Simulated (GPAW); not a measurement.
Crystal: NiO.

```
Ni O
1.0
     0.00000    2.08590    2.08590
     2.08590    0.00000    2.08590
     2.08590    2.08590    0.00000
Ni O
1 1
Direct
  0.00000 0.00000 0.00000
  0.50000 0.50000 0.50000
```

| Item | Value |
| --- | --- |
| Program | GPAW 26.7.0 |
| Task | relaxation of cell and atoms |
| Functional | PBEsol |
| Dispersion | D3(BJ)+ATM |
| Potentials or basis | PAW data sets generated in the run's folder for this functional |
| Cutoff | 800 eV |
| Basis | pw |
| k mesh | 9 × 9 × 9 |
| Occupations | fermi-dirac, width 0.05 eV |
| Spin | collinear spin, ferromagnetic start |
| Starting moments | [1.0, 0.0] μB |

At the start: pressure -6.5 GPa; volume 9.08 Å³/atom.

Problem. Where does the relaxation end?

Solution. Over 4 steps the energy falls by 6.0 meV/atom and the volume is 8.81 Å³/atom (-3.0 %); space group Fm-3m (No. 225, to 0.05 Å); moment 1.07 μB per cell.

Step by step:
| step | energy change (eV) | largest force (eV/Å) | pressure (GPa) | volume (Å³) |
| --- | --- | --- | --- | --- |
| 1 | 0.0000 | 0.0000 | -6.48 | 18.15 |
| 2 | -0.0055 | 0.0000 | -5.04 | 18.01 |
| 3 | -0.0118 | 0.0000 | 1.01 | 17.54 |
| 4 | -0.0121 | 0.0000 | -0.01 | 17.61 |

Final structure:
```
CELL_PARAMETERS angstrom
0.00000 2.06503 2.06503
2.06503 0.00000 2.06503
2.06503 2.06503 0.00000
ATOMIC_POSITIONS crystal
Ni 0.00000 0.00000 0.00000
O 0.50000 0.50000 0.50000
```

Caveat: each step starts from the last one's moments, so a moment once lost doesn't come back; the stock nickel data set gives pressures a few GPa off other programs; the real-space grid changes only in steps as the cell moves; a cell with one magnetic atom can't hold antiferromagnetic order, which such compounds often take; pairwise dispersion overbinds metals, which lowers pressure and volume.

The GPAW run behind this (2 atoms in its input) took 1.9 min (wall time) on one thread of Arm Neoverse V2. The host was shared, so the time is rough.
